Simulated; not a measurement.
Calculated ²⁵Mg NMR of the central transition for Ca₂MgN₂

Cell: a computed structure from the Materials Project (it need not be an observed phase), atoms as given.

Space group P2_1/c (No. 14); a = 6.3679, b = 8.2399, c = 6.2349 Å, β = 98.28°.

| site | Wyckoff | site symmetry | x | y | z |
| --- | --- | --- | --- | --- | --- |
| Ca1 | 4e | 1 | 0.0757 | 0.1340 | 0.6907 |
| Ca5 | 4e | 1 | 0.6652 | 0.3656 | 0.5541 |
| Mg | 4e | 1 | 0.3746 | 0.3889 | 0.8815 |
| N13 | 4e | 1 | 0.2717 | 0.9072 | 0.5556 |
| N17 | 4e | 1 | 0.2838 | 0.3413 | 0.5446 |

One atom of each set is listed.

Level of theory: DFT, PBE, plane waves and PAW, scalar-relativistic, 420 eV cutoff, Γ-centred 5×4×5 k-points, Fermi–Dirac smearing 0.02 eV.

²⁵Mg has I = 5/2 and Q = 199.4 mb (Pyykkö 2018); at 23.5 T its Larmor frequency is ν₀ = 61.3 MHz. Only the quadrupole interaction is simulated: positions count from each site's isotropic chemical shift, and J coupling is left out, as are shift anisotropy and dipolar coupling, which fast spinning averages.

Simulated pattern of one Mg site (fast magic-angle spinning, Gaussian broadening 0.3 kHz):

```json
{"offset (kHz)": "-14.81", "height": "0"}
{"offset (kHz)": "-14.36", "height": "1"}
{"offset (kHz)": "-13.90", "height": "6"}
{"offset (kHz)": "-13.44", "height": "7"}
{"offset (kHz)": "-12.98", "height": "7"}
{"offset (kHz)": "-12.52", "height": "7"}
{"offset (kHz)": "-12.06", "height": "7"}
{"offset (kHz)": "-11.60", "height": "7"}
{"offset (kHz)": "-11.14", "height": "8"}
{"offset (kHz)": "-10.68", "height": "8"}
{"offset (kHz)": "-10.22", "height": "8"}
{"offset (kHz)": "-9.76", "height": "15"}
{"offset (kHz)": "-9.30", "height": "44"}
{"offset (kHz)": "-8.84", "height": "57"}
{"offset (kHz)": "-8.38", "height": "86"}
{"offset (kHz)": "-7.92", "height": "70"}
{"offset (kHz)": "-7.46", "height": "57"}
{"offset (kHz)": "-7.00", "height": "52"}
{"offset (kHz)": "-6.54", "height": "49"}
{"offset (kHz)": "-6.08", "height": "48"}
{"offset (kHz)": "-5.62", "height": "48"}
{"offset (kHz)": "-5.16", "height": "49"}
{"offset (kHz)": "-4.70", "height": "51"}
{"offset (kHz)": "-4.25", "height": "54"}
{"offset (kHz)": "-3.79", "height": "60"}
{"offset (kHz)": "-3.33", "height": "72"}
{"offset (kHz)": "-2.87", "height": "100"}
{"offset (kHz)": "-2.41", "height": "79"}
{"offset (kHz)": "-1.95", "height": "64"}
{"offset (kHz)": "-1.49", "height": "43"}
{"offset (kHz)": "-1.03", "height": "2"}
{"offset (kHz)": "-0.57", "height": "0"}
```

**Question.** Which |C_Q| and η does the pattern imply?

**Answer.** The pattern spans 12.8 kHz before broadening and its centre of gravity is at -5.71 kHz, which fixes P_Q; the places of the horns and steps fix η. That gives P_Q = 7.64 MHz, |C_Q| = 7.59 MHz and η = 0.18. The sign of C_Q can't be read from the pattern.

The run behind this (20 atoms in its input) needed 1.7 min (wall time) on one thread of Arm Neoverse V2. Command: `dft run input.yaml --threads 1 --pin off --max-ram 2560MiB --backend cpu --events-out ev --progress --plain --runs-dir out`. The host was shared with other jobs. The program was a development build.
